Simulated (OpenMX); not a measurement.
Mo2N under changes of volume

One of the cells (11.760 Å³/atom); the others are scaled copies at fixed shape and fractional positions:

```
Mo N
1.0
    -2.10000    2.10000    4.00000
     2.10000   -2.10000    4.00000
     2.10000    2.10000   -4.00000
Mo N
4 2
Direct
  0.74200 0.74200 0.00000
  0.49200 0.99200 0.50000
  0.00800 0.50800 0.50000
  0.25800 0.25800 0.00000
  0.75000 0.25000 0.50000
  0.00000 0.00000 0.00000
```

```yaml
Program: OpenMX 3.8.5
Functional: LDA
Potentials_or_basis: OpenMX 2013 LDA set, Mo7.0-s3p2d2, N6.0-s2p2d1, fixed grid of 45 × 45 × 36 points
k_mesh: 9 × 9 × 9
Occupations: fermi-dirac, width 0.05 eV
Spin: no spin polarisation
```

```tsv
volume (Å³/atom)	energy over the lowest point (meV/atom)	largest force (eV/Å)
11.054	65.02	0.878
11.290	30.61	0.718
11.525	9.39	0.563
11.760	0.00	0.443
11.995	1.24	0.315
12.230	?	?
12.466	31.26	0.094
```

What does the run at 12.230 Å³/atom give?

Energy over the lowest point 11.98 meV/atom; largest force 0.185 eV/Å.

Worked out: A Birch-Murnaghan fit of order 3 (a polynomial in V^(-2/3)) to the other rows has its minimum at 11.85 Å³/atom with B0 = V·E''(V) = 349 GPa and B' = 4.4 at fixed shape and positions, which overstates the stiffness. It gives 11.91 meV/atom at 12.230 Å³/atom, against the run's 11.98.

Energies are extrapolated to zero smearing.

Caveats: the basis of atomic orbitals isn't converged, which shifts pressures, moduli and gaps.

Time and hardware: 7 timed runs behind this (LDA single point; inputs of 6 atoms) needed 6.7 to 8.7 min of wall time each (median 7.3 min), on one thread of AMD EPYC 7R43 (Zen 3). Launch command: `openmx Mo2N.dat -nt 1 > Mo2N.std`. The hosts were shared with other jobs.
